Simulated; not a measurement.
Input and command of a calculation (plane waves; scalar-relativistic PAW potentials unless the input names others):

```yaml
crystal:
  lattice:
    - [4.002394052, 0.0, 0.0]
    - [-2.001197026, 3.466174925, 0.0]
    - [0.0, 0.0, 6.577805]
  atoms:
    - { symbol: Al, position: [0.3333333333, 0.6666666667, 0.000683] }
    - { symbol: Al, position: [0.6666666667, 0.3333333333, 0.500683] }
    - { symbol: As, position: [0.3333333333, 0.6666666667, 0.375317] }
    - { symbol: As, position: [0.6666666667, 0.3333333333, 0.875317] }
basis:
  ecutwfc: 420
kpoints:
  mp_grid: { grid: [12, 12, 6] }
hamiltonian:
  xc: lda
scf:
  occupations: { method: gaussian, width: 0.05 }
  max_iter: 100
output:
  forces: true
  eigenvalues: true
  stress: true
ENCUT: 400
```

```bash
dft run input.yaml --threads 1 --pin off --max-ram 2560MiB --backend cpu --events-out ev --progress --plain --runs-dir out
```

Will this input run?

The program refuses it, because of a keyword of another program (ENCUT: not typed → 400). Without that key it is accepted.

Abridged log:
```
Error: YAML parse error: error: line 24 column 1: unknown field `ENCUT`, expected one of crystal, accuracy, basis, kpoints, hamiltonian, magnetization, projection, total_charge, correlation, batch, efield, external_charges, scf, relax, neb, saddle, md, ramp, phonons, dielectric, real_time, elastic, magnetic_configurations, gw, evaluate, workflow, output, checkpoint, execution
  --> <input>:24:1
   |
22 |   eigenvalues: true
23 |   stress: true
24 | ENCUT: 400
   | ^ unknown field `ENCUT`, expected one of crystal, accuracy, basis, kpoints, hamiltonian, magnetization, projection, total_charge, correlation, batch, efield, external_charges, scf, relax, neb, saddle, md, ramp, phonons, dielectric, real_time, elastic, magnetic_configurations, gw, evaluate, workflow, output, checkpoint, execution
```